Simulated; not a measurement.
Crystal: SnPt.

```xyz
4
Lattice="4.1014 0.0000 0.0000 -2.0507 3.5519 0.0000 0.0000 0.0000 5.4405" Properties=species:S:1:pos:R:3 pbc="T T T"
Pt    0.0000    0.0000    2.7203
Pt    0.0000    0.0000    0.0000
Sn    2.0507    1.1840    4.0804
Sn    0.0000    2.3679    1.3601
```

Base run:

- Program: an electronic-structure code
- Functional: PBEsol
- Potentials or basis: all-electron LAPW, non-relativistic
- Cutoff: 262 eV
- Density cutoff: 1048 eV
- Basis error allowed: 0.002 eV/atom
- k mesh: 8 × 8 × 5
- Occupations: fermi-dirac, width 0.05 eV
- Spin: no spin polarisation

Its results: pressure 15.2 GPa.

Q: After a change of settings the same cell gave: pressure 1.6 GPa. Which change was it?
A. potentials or basis from all-electron LAPW, non-relativistic to all-electron PAW datasets made for the crystal
B. functional from PBEsol to LDA; potentials or basis from all-electron LAPW, non-relativistic to all-electron LAPW, scalar-relativistic
C. functional from PBEsol to r2SCAN; potentials or basis from all-electron LAPW, non-relativistic to all-electron LAPW, scalar-relativistic

A: A.

Caveats: relativity is left out, which matters for the heavier elements (some runs).

Not every run made on this cell is shown here.

Wall-clock times with 4 atoms in the input: PBEsol single point, 22 s; LDA band structure, 31 s; PBEsol band structure (5 runs), 20 to 34 s each; r2SCAN band structure, 35 s. They ran on 2 threads of AMD EPYC 7R13 (Zen 3) or Arm Neoverse V2. This isn't a like-for-like benchmark. The hosts were shared with other jobs. The program was a development build.
